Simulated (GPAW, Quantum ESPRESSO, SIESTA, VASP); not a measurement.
**One calculation of CdInS2, 4 ways**

```
CELL_PARAMETERS angstrom
3.86950 0.00000 0.00000
-1.93475 3.35108 0.00000
0.00000 0.00000 6.81053
ATOMIC_POSITIONS crystal
In 0.01059 0.00966 0.50159
Cd 0.99674 0.99909 0.99975
S 0.34630 0.68910 0.24520
S 0.67557 0.33314 0.75305
```

The cell comes from a database or a generator and needn't be the stable form of this composition.

Atoms were shifted at random by some hundredths of an Å from the given cell, which wasn't relaxed again for these runs.

Alike in all runs: task single point; functional PBE; k mesh 8 × 8 × 4; occupations fermi-dirac, width 0.05 eV; no spin polarisation; no spin-orbit coupling. Pressure is positive in compression and, in plane waves, holds the error of the finite cutoff.

| program and potentials | plane-wave cutoff (eV) | notes | band gap (eV) | pressure (GPa) | largest force (eV/Å) | energy over the undisturbed cell (meV/atom) |
| --- | --- | --- | --- | --- | --- | --- |
| GPAW, GPAW PAW data sets (gpaw-data 1.2.1) | 600 | 9.25 valence electrons an atom on average | no gap | -0.31 | 0.115 | - |
| Quantum ESPRESSO, SSSP 1.3 efficiency PBE | 816 | 9.25 valence electrons an atom on average | no gap | -0.05 | 0.117 | 1.61 |
| SIESTA, files PseudoDojo sr-pbe-0.4.1-standard, DZP (energy shift 0.003 Ry; two zetas on semicore shells) | - | atomic basis; 11.25 valence electrons an atom on average | no gap | 0.28 | 0.187 | 2.04 |
| VASP, PBE PAW files Cd, In_d, S, 520 eV | 520 | 9.25 valence electrons an atom on average | ? | ? | ? | - |

Estimate from the other rows what the run with VASP, PBE PAW files Cd, In_d, S, 520 eV gave.

No band gap; pressure 0.09 GPa; largest force 0.107 eV/Å. The other rows, which needn't bracket it: pressure -0.31 to 0.28; largest force 0.115 to 0.187; energy over the undisturbed cell 1.61 to 2.04.

Wall time of the runs with 4 atoms in the input: PBE single point in Quantum ESPRESSO, 6.7 min on one thread. They ran on Arm Neoverse V1 or Intel Xeon Platinum 8488C (Sapphire Rapids). The hosts were shared with other jobs. The version of Quantum ESPRESSO was 7.5.
